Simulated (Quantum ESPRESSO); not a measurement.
A run of Quantum ESPRESSO 7.5 is set up as follows.

pw.in

```
&CONTROL
  calculation = 'scf'
  prefix = 'pwscf'
  outdir = './tmp'
  pseudo_dir = './pseudo'
  tprnfor = .true.
  tstress = .true.
  disk_io = 'nowf'
/
&SYSTEM
  ibrav = 0
  nat = 2
  ntyp = 1
  ecutwfc = 45
  ecutrho = 360
  nbnd = 22
  occupations = 'smearing'
  smearing = 'fd'
  degauss = 0.00367493
/
&ELECTRONS
  conv_thr = 4d-10
  electron_maxstep = 120
  mixing_beta = 0.5
/
ATOMIC_SPECIES
Mn    54.9380 mn_pbesol_v1.5.uspp.F.UPF
CELL_PARAMETERS angstrom
   2.4836457705    0.0000000000    0.0000000000
  -1.2418228853    2.1509003313    0.0000000000
   0.0000000000    0.0000000000    4.0261950000
ATOMIC_POSITIONS crystal
Mn     0.3333333333    0.6666666667    0.2500000000
Mn     0.6666666667    0.3333333333    0.7500000000
K_POINTS automatic
12 12 7 0 0 0
```

Potentials or basis: GBRV 1.5 PBEsol.

Run with:

```sh
$ OMP_NUM_THREADS=1 mpirun -n 2 pw.x -nk 2 -in pw.in > pw.out
```

(1) Estimate the band gap on the k mesh.

(2) Estimate the pressure.

Results:

(1) none (metal or under the smearing width).

(2) -11.9 GPa.

Caveat: the run has no spin polarisation.

Cost: the PBEsol single point behind this (2 atoms in its input) needed 12 s of wall time on 2 MPI ranks of Arm Neoverse V1. The host was shared with other jobs, which can slow a run.
